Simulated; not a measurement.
**Polymorphs of ZrB2**

Method: DFT r2SCAN, scalar-relativistic, plane waves, PAW. Settings: cutoff 500 eV, Γ-centred meshes no coarser than 0.19 Å⁻¹ for metals and 0.3 Å⁻¹ for insulators (2π included), Gaussian smearing.

Temperature and zero-point effects are left out. The comparison covers the computed candidates alone. For metals, differences of a few meV/atom aren't resolved. No run is spin-polarised.

```json
{"#": "1", "started from": "database cell", "space group": "P6/mmm (No. 191)", "atoms": "3", "V (Å³/atom)": "10.3", "ΔE (meV/atom)": "0", "gap on mesh (eV)": "0.00"}
{"#": "2", "started from": "sites of a reported VAu2 cell, changed", "space group": "Fmmm (No. 69)", "atoms": "3", "V (Å³/atom)": "12.4", "ΔE (meV/atom)": "959", "gap on mesh (eV)": "0.00"}
{"#": "3", "started from": "MoSi2 (C11b) type", "space group": "I4/mmm (No. 139)", "atoms": "3", "V (Å³/atom)": "12.8", "ΔE (meV/atom)": "1108", "gap on mesh (eV)": "0.00"}
```

The lowest structure: Space group P6/mmm (No. 191), hexagonal, a = 3.167 Å, c = 3.552 Å. Zr has 12 B at 2.55 Å; B is coordinated by 3 B at 1.83 Å. Its energy against the elements is -1.06 eV/atom. Energies over the elements count from the lowest elemental structures computed at the same level, with no empirical corrections.

```cif
data_structure
_symmetry_space_group_name_H-M 'P6/mmm'
_symmetry_Int_Tables_number 191
_cell_length_a 3.1671
_cell_length_b 3.1671
_cell_length_c 3.5517
_cell_angle_alpha 90.000
_cell_angle_beta 90.000
_cell_angle_gamma 120.000
_cell_volume 30.85
loop_
_atom_site_label
_atom_site_type_symbol
_atom_site_symmetry_multiplicity
_atom_site_Wyckoff_symbol
_atom_site_fract_x
_atom_site_fract_y
_atom_site_fract_z
_atom_site_occupancy
Zr1 Zr 1 a 0.00000 0.00000 0.00000 1
B1 B 2 d 0.33333 0.66667 0.50000 1
```

The second: Space group Fmmm (No. 69), orthorhombic, a = 3.199 Å, b = 5.286 Å, c = 8.804 Å. Zr is coordinated by 6 B at 2.47–2.52 Å, 6 Zr at 3.09–3.20 Å and 4 B at 3.25 Å; B has 2 B at 1.72 Å.

Run times: 8 of the runs behind this (inputs of 2 to 12 atoms) took 1.6 s to 10 min of wall time each (median 94 s), on 1 to 8 threads (processor not recorded). Launch command of the longest: `dft run input.yaml --threads 1 --pin off --max-ram 2560MiB --backend cpu --events-out ev --progress --plain --runs-dir out`. The program was a development build.
